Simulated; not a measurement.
# One structure, 3 elements: CsCl, CsBr, CsI

Plane-wave DFT with scalar-relativistic PAW potentials, cutoff 420 eV, Γ-centred meshes chosen by cell and gap, Gaussian smearing with energies taken to zero width. Every cell was relaxed (cell and atoms) in a run of its own, within the symmetry of its start. Functional: PBE.

All members share space group Fm-3m and the same sites; only the element on one set of sites changes (Cl, Br, I). Members needn't be the stable form of their composition. Energies over the elements, where given, are against the elements' standard states in the same functional (H₂, N₂, O₂ and halogens uncorrected, Hg as a solid). The first member:

Space group Fm-3m (No. 225). a = 7.075 Å, b = 7.075 Å, c = 7.075 Å, α = 90.00°, β = 90.00°, γ = 90.00°
```csv
atom,site,symmetry,x,y,z
Cs,4a,m-3m,0.0000,0.0000,0.0000
Cl,4b,m-3m,0.5000,0.0000,0.0000
```

| compound | V (Å³/atom) | a (Å) | gap on mesh (eV) | energy over elements (eV/atom) |
| --- | --- | --- | --- | --- |
| CsCl | 44.27 | 7.075 | 4.84 | -2.011 |
| CsI | 60.58 | 7.855 | 3.87 | -1.572 |

Task: Predict the member with Br.

Result: V (Å³/atom) 50.01, a (Å) 7.369, gap on mesh (eV) 4.29, energy over elements (eV/atom) -1.809. Interpolating linearly in period between Cl and I would give 52.42 Å³/atom (4.8 % too large) and a gap of 4.36 eV, with -1.791 eV/atom over the elements. Over the whole series the volume grows at each step down the group; the gap narrows; binding against the elements weakens. The p levels of the anion rise down the group and lift the valence band, the usual cause of such narrowing. Less electronegative, larger anions gain less from charge transfer and lattice energy, in line with the weaker binding.

Spin-orbit coupling is left out, which matters for the bands of heavy elements.

Cost: 7 timed runs behind this took 2.7 to 13 s of wall time each (median 5.9 s), on 1 to 2 threads of Arm Neoverse V2 or Intel Xeon 6975P-C (Granite Rapids), where recorded. Some hosts were shared, so the times are rough. The program was a development build.
